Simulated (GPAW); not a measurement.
Runs of GPAW 26.7.0 on WS2 (Tungstenite). The structure is hexagonal, space group P6_3/mmc (No. 194). Conventional cell: a = 3.180 Å, b = 3.180 Å, c = 12.500 Å, α = 90.00°, β = 90.00°, γ = 120.00°. W (site symmetry -6m2) has 6 S at 2.41 Å as nearest neighbours. S (site symmetry 3m) is surrounded by 3 W at 2.41 Å. 

```tsv
task	level	potentials or basis	spin	cell	k mesh	band path	band points	spin axis theta (degrees)	spin axis phi (degrees)	ranks	gap on the mesh (eV)	pressure (GPa)	largest force (eV/Å)
band structure	PBEsol	PAW data sets generated in the run's folder for this functional, pw	SOC, no magnetisation	as given	6 × 6 × 2	GMKGALHA,LM,KH	100	0	0	-	0.96	-2.8	0.14
single point	PBEsol	PAW data sets generated in the run's folder for this functional, pw	off	atoms moved at random, drawn with an rms of 0.05 Å	10 × 10 × 3	-	-	-	-	4	1.06	0.2	1.35
band structure	M06-L	GPAW PAW data sets (gpaw-data 1.2.1), pw	SOC, no magnetisation	as given	6 × 6 × 2	GMKGALHA,LM,KH	80	54.7	45	-	(a)	(b)	0.29
relaxation of cell and atoms	BP86+D4	PAW data sets generated in the run's folder for this functional, pw	off	relaxed	6 × 6 × 2	-	-	-	-	-	0.70	-0.1	-
```

Alike in all rows: cutoff (eV) 600; smearing fermi-dirac 0.05 eV.

Problem. Fill in the values left out.

Solution. (a) 1.03; (b) -2.1.

Caveats: spin-orbit coupling was added after a scalar SCF, so levels and gaps hold it while energy, forces, pressure and moments don't (some runs); this program's spin-orbit splittings come out too wide for heavy elements (some runs); spin-orbit coupling is left out, which moves the levels of the heavy elements (some runs); this functional lacks dispersion, which binds the layers, so the pressure and a relaxed spacing across them are unreliable (some runs); an odd mesh through Γ misses points on the zone boundary, where band edges often lie (some runs); the PAW data sets were made with another functional, which shifts forces and pressure a little (some runs); the real-space grid changes only in steps as the cell moves (some runs).

A k mesh can miss the band edges, and rows without SOC leave out spin-orbit coupling on W.

Runs at the PBE level aren't shown here.

Wall times with 6 atoms in the input: PBEsol band structure, 2.4 min on one thread; PBEsol single point, 4.5 min on 4 MPI ranks; M06-L band structure, 5.8 min on one thread; BP86+D4 cell relaxation, 18 min on one thread. They ran on AMD EPYC 9R45 (Zen 5) or Arm Neoverse N1. Each time covers all that its run computed. The hosts were shared with other jobs, which can slow a run.
